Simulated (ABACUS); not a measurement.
The system is ZrRu.

```
Ru Zr
1.0
     3.25300    0.00000    0.00000
     0.00000    3.25300    0.00000
     0.00000    0.00000    3.25300
Ru Zr
1 1
Direct
  0.00000 0.00000 0.00000
  0.50000 0.50000 0.50000
```

```yaml
Program: ABACUS 3.10.1
Task: single point
Functional: PBE
Potentials_or_basis: PseudoDojo NC SR 0.4.1 PBE standard
Cutoff: 1143 eV
Density_cutoff: 4572 eV
Basis: plane waves
k_mesh: 8 × 8 × 8
Occupations: fermi-dirac, width 0.05 eV
Spin: no spin polarisation
```

On this cell: pressure 2.8 GPa; largest force zero by symmetry; band gap on the k mesh none (metal or under the smearing width).

The same run follows on a disturbed copy (atoms moved at random, drawn with an rms of 0.05 Å):

```xyz
2
Lattice="3.2530 0.0000 0.0000 0.0000 3.2530 0.0000 0.0000 0.0000 3.2530" Properties=species:S:1:pos:R:3 pbc="T T T"
Ru   -0.0192    0.0213   -0.0437
Zr    1.6177    1.6474    1.6453
```

Q: What does the disturbed cell give?

A: The energy (extrapolated to zero smearing) moves by +6.6 meV/atom; pressure 3.0 GPa; largest force 0.414 eV/Å; band gap on the k mesh none (metal or under the smearing width).

Forces in eV/Å, atoms in the order of the input:
```
Ru   0.068 -0.002  0.409
Zr  -0.068  0.002 -0.409
```

Cost: of two timed runs behind this (PBE single point; inputs of 2 atoms), the shorter took 12 s of wall time and the longer 55 s, on 4 MPI ranks of Intel Xeon Platinum 8259CL (Skylake/Cascade Lake). Launch command: `OMP_NUM_THREADS=1 mpirun -np 4 abacus > log`. The hosts were shared with other jobs, which can slow a run.
